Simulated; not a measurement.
BiClO: the effect of target pressure

Crystal: BiClO.

```
CELL_PARAMETERS angstrom
3.88551 0.00000 0.00000
0.00000 3.88551 0.00000
0.00000 0.00000 7.34890
ATOMIC_POSITIONS crystal
Bi 0.00000 0.50000 0.67096
Bi 0.50000 0.00000 0.32904
Cl 0.50000 0.00000 0.85280
Cl 0.00000 0.50000 0.14720
O 0.50000 0.50000 0.50000
O 0.00000 0.00000 0.50000
```

Alike in all runs:

```yaml
Program: an electronic-structure code
Task: relaxation of cell and atoms
Functional: PBEsol
Potentials_or_basis: built-in PAW
Cutoff: "420 eV (not typed: the program's choice for these potentials)"
k_mesh: 7 × 7 × 4
Occupations: fermi-dirac, width 0.05 eV
Spin: no spin polarisation
```

Each run relaxes the cell or the atoms first.

One run gave: relaxed volume 14.53 Å³/atom; gap on the mesh 2.76 eV. Which target pressure did it use?
A. 0 GPa
B. 2 GPa
C. 30 GPa
D. 5 GPa
E. 10 GPa

C.

```csv
target pressure,relaxed volume (Å³/atom),gap on the mesh (eV)
0 GPa,18.46,2.52
2 GPa,17.81,2.59
5 GPa,17.18,2.67
10 GPa,16.41,2.73
20 GPa,15.33,2.75
30 GPa,14.53,2.76
```

Caveats: odd divisions of the mesh miss points on the zone boundary, where band edges often lie, so the gap on the mesh can be too wide; the plane-wave basis is chosen anew once the cell has moved, so the energies of steps on either side of that aren't comparable; spin-orbit coupling is left out, which as a rule narrows the gap of such compounds by several tenths of an eV; the PAW data sets come from PBE, with cores solved anew for the run's functional, which leaves a small shift of forces and pressure; the volume moved by over 15 % (some runs).

A k mesh can miss the band edges.

Timing: 6 timed runs behind this (PBEsol cell relaxation; inputs of 6 atoms) needed 23 to 36 s of wall time each (median 32 s), on 2 threads of Arm Neoverse V1. Launch command: `dft run input.yaml --threads 2 --pin off --max-ram 5632MiB --backend cpu --events-out ev --progress --plain --runs-dir out`. The hosts were shared, so the times are rough. The program was a development build.
